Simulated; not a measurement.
Crystal: HfS2.

```
CELL_PARAMETERS angstrom
3.63966 0.00000 0.00000
-1.81983 3.15204 0.00000
0.00000 0.00000 6.05556
ATOMIC_POSITIONS crystal
Hf 0.00000 0.00000 0.00000
S 0.33333 0.66667 0.23605
S 0.66667 0.33333 0.76395
```

The cell is a database's computed one.

```yaml
Program: an electronic-structure code
Task: relaxation of cell and atoms
Functional: revPBE
Potentials_or_basis: built-in PAW
Cutoff: "420 eV (not typed: the program's choice for these potentials)"
k_mesh: 8 × 8 × 5
Occupations: fermi-dirac, width 0.05 eV
Spin: no spin polarisation
```

At the start: volume 23.16 Å³/atom.

Problem. Where does the relaxation end?

Solution. It ends after 14 steps and the volume is 30.73 Å³/atom (+32.7 %); space group P-3m1 (No. 164, to 0.05 Å).

The path:
| step | energy change (eV) | largest force (eV/Å) | volume (Å³) |
| --- | --- | --- | --- |
| 1 | 0.0000 | 0.2914 | 69.47 |
| 2 | -0.0504 | 0.0991 | 75.94 |
| 3 | -0.0714 | 0.0893 | 77.55 |
| 4 | -0.0842 | 0.0995 | 80.64 |
| 5 | -0.0874 | 0.0298 | 82.60 |
| 6 | -0.0876 | 0.0004 | 83.02 |
| 7 | -0.0953 | 0.0030 | 83.02 |
| 8 | -0.0986 | 0.0084 | 84.86 |
| 9 | -0.1019 | 0.0427 | 88.33 |
| 10 | -0.1027 | 0.0011 | 89.59 |
| 11 | -0.1028 | 0.0315 | 92.45 |
| 12 | -0.1029 | 0.0004 | 92.40 |
| 13 | -0.1029 | 0.0000 | 92.19 |
| 14 | -0.1049 | 0.0008 | 92.19 |

Final structure:
```
Hf S
1.0
     3.67998    0.00000    0.00000
    -1.83999    3.18696    0.00000
     0.00000    0.00000    7.86072
Hf S
1 2
Direct
  0.00000 0.00000 0.00000
  0.33333 0.66667 0.18400
  0.66667 0.33333 0.81600
```

Caveat: the volume moved by over 15 %; the plane-wave basis is chosen anew once the cell has moved, so the energies of steps on either side of that aren't comparable; this functional lacks dispersion, which binds the layers, so the pressure and a relaxed spacing across them are unreliable, and here the layers came unbound; the PAW data sets come from PBE, with cores solved anew for the run's functional, which leaves a small shift of forces and pressure.

Time and hardware: the revPBE cell relaxation behind this (3 atoms in its input) needed 46 s (wall time) on 2 threads of Intel Xeon at 2.7 GHz, with a peak memory of 0.45 GiB. The command was `dft run input.yaml --threads 2 --pin off --max-ram 5632MiB --backend cpu --events-out ev --progress --plain --runs-dir out`. The host was shared with other jobs. The program was a development build.
